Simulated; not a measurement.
**WN$_{2}$: two-dimensional strain map**

The calculation used an electronic-structure code, DFT PBEsol, scalar-relativistic, plane waves, PAW. Cutoff 420 eV, Γ-centred 12×12×8 k-points, Gaussian smearing of 0.05 eV. Spin–orbit coupling is left out, which can shift energies with elements as heavy as these. No spin polarisation. Energies are free energies at this smearing, counted from the undisturbed cell; pressure is positive in compression.

Zero of the scan (as given, not relaxed at this level; it stands at -6.1 GPa, and it needn't be the usual structure):

```
W N
1.0
     2.91641    0.00000    0.00000
    -1.45821    2.52569    0.00000
     0.00000    0.00000    3.90111
W N
1 2
Direct
  0.66667 0.33333 0.50000
  0.00000 0.00000 0.81825
  0.00000 0.00000 0.18175
```

The cell is strained by p along both x and y and by q along z, fractional coordinates fixed. Points are written (p, q).

Energy above the undisturbed cell in meV/atom (a dash: not computed):

```csv
p \ q,-0.080,-0.040,0.000,0.040,0.080
-0.080,751.0,468.3,329.8,306.6,374.4
-0.040,?,138.3,57.2,80.7,185.7
0.000,196.7,?,0.0,57.8,189.3
0.040,?,103.3,98.8,181.6,331.3
0.080,?,287.2,307.8,408.6,570.4
```

(1) Fill in the withheld energies.

## Answers

(1) (-0.040, -0.080): 351.4; (0.000, -0.040): 37.6; (0.040, -0.080): 220.1; (0.080, -0.080): 369.6.

Cost: 25 runs of about 1.6 core-minutes in all, on Intel Xeon Platinum 8259CL (Skylake/Cascade Lake) (shared hosts).